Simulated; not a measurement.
## Calculated ³⁵Cl nuclear quadrupole resonance for AgCl

Cell: an entry of the Crystallography Open Database (COD) (listed for 8.6 GPa), atoms as given.

```cif
data_structure
_symmetry_space_group_name_H-M 'P 1'
_symmetry_Int_Tables_number 1
_cell_length_a 3.5300
_cell_length_b 4.0110
_cell_length_c 5.2430
_cell_angle_alpha 90.000
_cell_angle_beta 100.690
_cell_angle_gamma 90.000
_cell_volume 72.95
loop_
_atom_site_label
_atom_site_type_symbol
_atom_site_fract_x
_atom_site_fract_y
_atom_site_fract_z
_atom_site_occupancy
Ag1 Ag 0.15700 0.25000 0.21000 1
Ag2 Ag 0.84300 0.75000 0.79000 1
Cl3 Cl 0.30800 0.25000 0.70500 1
Cl4 Cl 0.69200 0.75000 0.29500 1
```

Atom numbers follow the list; atoms alike are taken as one site, whose name carries the number of the first.

Method: Kohn–Sham DFT, PBE, plane waves and PAW, scalar-relativistic, 420 eV cutoff, Γ-centred 10×8×7 k-points, Fermi–Dirac smearing 0.01 eV.

³⁵Cl: I = 3/2, Q = -81.12 mb (year-2017 value). Static lattice, zero field.

(1) Predict the zero-field ³⁵Cl lines of each site.

(2) And for 37Cl (I = 3/2, Q = -63.93 mb) on Cl?

## Answers

(1) For I = 3/2 there is one line, ν = (|C_Q|/2)(1 + η²/3)^½.

```
site  atoms  V_zz (10²¹ V/m²)  C_Q (MHz)     η  line frequencies (MHz)
  Cl   3, 4             -4.19       8.21  0.54                    4.30
```

(2) C_Q scales with Q to 6.47 MHz, with lines at 3.39 MHz.

At this cell the PBE pressure is 10 GPa, so with PBE the cell would grow if it were relaxed. The largest force is 0.9 eV/Å, so the atoms aren't at the calculated equilibrium and relaxing them would move these values. Without spin–orbit coupling (the program notes it for Ag) the gradients can shift by some per cent, and by up to a factor of two, as the program warns.

Hardware: 1 thread of Arm Neoverse V2 (aarch64; 8 cores open to the job, memory cap 3.0 GiB, no GPU), a shared host with a load of 0.2 a core. Wall time 18 s, CPU time 19 s, peak memory 0.55 GiB.
